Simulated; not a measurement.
Crystal: Cu3N.

```
Cu N
1.0
     3.80700    0.00000    0.00000
     0.00000    3.80700    0.00000
     0.00000    0.00000    3.80700
Cu N
3 1
Direct
  0.00000 0.00000 0.50000
  0.00000 0.50000 0.00000
  0.50000 0.00000 0.00000
  0.00000 0.00000 0.00000
```

Base run:

| Item | Value |
| --- | --- |
| Program | unnamed code |
| Functional | PBEsol |
| Potentials or basis | all-electron LAPW, scalar-relativistic |
| Cutoff | 410 eV (chosen from the basis error) |
| Basis error allowed | 0.002 eV/atom |
| k mesh | 7 × 7 × 7 |
| Occupations | fermi-dirac, width 0.05 eV |
| Spin | no spin polarisation |
| Hubbard terms | Cu d U = 4 eV |

Its results: band gap on the k mesh 1.49 eV, indirect (least direct gap 1.92 eV); pressure -1.8 GPa.

Q: The run is repeated on the same cell with these changes: hubbard terms from Cu d U = 4 eV to Cu d U = 2 eV. What comes out?

A: Band gap on the k mesh 1.21 eV, indirect (least direct gap 1.62 eV); pressure -3.1 GPa.

Caveats: U is the effective U less J, on atomic orbitals that reach past the spheres; an odd mesh through Γ misses points on the zone boundary, where band edges often lie; the density of states is complete only up to the lowest level of the last band computed.

Timing: two timed runs behind this (inputs of 4 atoms) took 15 s of wall time each, on 2 threads of Arm Neoverse V2. Launch command: `dft run input.yaml --threads 2 --pin off --max-ram 8192MiB --backend cpu --events-out ev --progress --plain --runs-dir out`. The hosts were shared with other jobs. The program was a development build.
